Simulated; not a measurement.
Runs of the program on GaSb. Symmetry: F-43m, No. 216, cubic system. The conventional cell has a = 6.118 Å, b = 6.118 Å, c = 6.118 Å, α = 90.00°, β = 90.00°, γ = 90.00°. Around Sb (site symmetry -43m) lie 4 Ga at 2.65 Å. Around Ga (site symmetry -43m) lie 4 Sb at 2.65 Å.

```tsv
task	level	cell	cutoff (eV)	basis error allowed	gap on the mesh (eV)	pressure (GPa)	V0 of scaled cells (Å³/atom)	B0 (GPa)
single point	PBE	atoms moved at random, drawn with an rms of 0.05 Å	296	0.001 eV/atom	0.15	2.5	-	-
equation of state	r2SCAN	as given	-	0.001 eV/atom	-	-	28.82	53
single point	PBE	as given	278	0.001 eV/atom	none	2.3	-	-
equation of state	PBE	as given	-	0.0005 eV/atom	-	-	(a)	(b)
```

Alike in all rows: potentials or basis all-electron LAPW, scalar-relativistic; no spin polarisation; k mesh 8 × 8 × 8; smearing fermi-dirac 0.05 eV.

Task: Fill in the values left out.

Result: (a) 30.01; (b) 44.

Caveats: spin-orbit coupling is left out, which moves the levels of the heavy elements (some runs); this crystal is a semiconductor, whose small gap the functional closes, so the metal is an error of the method (some runs).

A k mesh can miss the band edges, and the runs leave out spin-orbit coupling on Ga, Sb.

A gap of «none» marks a metal or a gap under the smearing width.

Wall-clock times with 2 atoms in the input: PBE single point (2 runs), 17 s to 2.4 min each on one thread of Arm Neoverse V2; PBE equation of state, 2.1 min on one thread of Arm Neoverse V2; r2SCAN equation of state, 2.8 min on one thread of Arm Neoverse V1. Each time covers all that its run computed. The hosts were shared with other jobs. The program was a development build.
